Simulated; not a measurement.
A calculation with the unnamed code. Plane-wave DFT: an element X is put into a periodic supercell of the crystal below and the atoms relax. X is one of the candidates, and is told by the neutral defect's formation energy over the elements (uncorrected), its moments where the run had spin, and its relaxed neighbours, eight at most.

```
cell
1.0
     0.0000    2.8289    2.8289
     2.8289    0.0000    2.8289
     2.8289    2.8289    0.0000
Ga As
1 1
Direct
  0.0000 0.0000 0.0000
  0.2500 0.2500 0.2500
```

host atoms in supercell: 32
functional: PBEsol
wave cutoff: 420 eV
k mesh: 2, 2, 2
k shift: 0.5, 0.5, 0.5 mesh steps
gaussian smearing: 0.02 eV
start displacement: 0 angstrom
electrons started on: no chosen atoms
candidate elements: Sc, Sr, Y, La, Eu, Yb
found formation energy: 0.419 eV
found largest move from host sites: 0.357 angstrom

```csv
supercell vector,supercell times a (host cell vectors),supercell times b (host cell vectors),supercell times c (host cell vectors)
A,-1,3,-1
B,-1,-1,-1
C,-1,-1,3
```

```csv
change element,change kind,change place a (host cell vectors),change place b (host cell vectors),change place c (host cell vectors)
X,on Ga,-1,0,1
```

```json
{"found neighbour element": "As", "found neighbour distance (angstrom)": "2.807"}
{"found neighbour element": "As", "found neighbour distance (angstrom)": "2.807"}
{"found neighbour element": "As", "found neighbour distance (angstrom)": "2.807"}
{"found neighbour element": "As", "found neighbour distance (angstrom)": "2.807"}
```

Question: Which element is X?

Answer: La.

Caveats: the atoms kept the symmetry of the start, so a distorted state could lie lower; the supercell is small.

Time and hardware: 4 timed runs behind this (inputs of 2 to 32 atoms) took 1.9 to 63 s of wall time each, on 8 threads of Arm Neoverse V1. Of these: PBEsol cell relaxation (2 atoms), 3.5 s; PBEsol single point (32 atoms), 16 s; PBEsol relaxation (32 atoms), 63 s. Launch command: `dft run input.yaml --threads 8 --pin off --max-ram 16384MiB --backend cpu --events-out ev --progress --plain --runs-dir out`. This isn't a like-for-like benchmark. The machines were shared, and the program was a development build.
